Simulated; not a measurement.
**MoPt under changes of volume**

One of the cells (15.605 Å³/atom); the others are scaled copies at fixed shape and fractional positions:

```xyz
2
Lattice="2.8215 0.0000 0.0000 -1.4107 2.4435 0.0000 0.0000 0.0000 4.5271" Properties=species:S:1:pos:R:3 pbc="T T T"
Pt    0.0000    1.6290    2.2635
Mo    1.4107    0.8145    0.0000
```

The cell comes from a database or a generator and needn't be the stable form of this composition.

| Item | Value |
| --- | --- |
| Program | unnamed code |
| Functional | r2SCAN |
| Potentials or basis | all-electron LAPW, scalar-relativistic |
| Cutoff | 260 eV (chosen from the basis error) |
| Basis error allowed | 0.001 eV/atom |
| k mesh | 11 × 11 × 6 |
| Occupations | fermi-dirac, width 0.05 eV |
| Spin | no spin polarisation |

```tsv
volume (Å³/atom)	energy over the lowest point (meV/atom)	pressure (GPa)
14.669	19.71	11.8
14.981	?	?
15.293	0.00	-1.1
15.605	7.59	-6.5
15.917	25.08	-11.3
16.230	51.37	-15.5
16.542	85.46	-19.3
```

Problem. What does the run at 14.981 Å³/atom give?

Solution. Energy over the lowest point 3.57 meV/atom; pressure 5.0 GPa.

Worked out: A Birch-Murnaghan fit of order 3 (a polynomial in V^(-2/3)) to the other rows has its minimum at 15.23 Å³/atom with B0 = V·E''(V) = 286 GPa and B' = 4.8 at fixed shape and positions, which overstates the stiffness. It gives 3.58 meV/atom at 14.981 Å³/atom, against the run's 3.57, and -dE/dV = 4.9 GPa, against 5.0.

Energies are extrapolated to zero smearing.

Run times: 7 timed runs behind this (r2SCAN single point; inputs of 2 atoms) took 1.7 to 1.9 min of wall time each (median 1.8 min), on one thread of Intel Xeon at 2.5 GHz (Skylake/Cascade Lake). Launch command: `dft run input.yaml --threads 1 --pin off --max-ram 3072MiB --backend cpu --events-out ev --progress --plain --runs-dir out`. The hosts were shared with other jobs. The program was a development build.
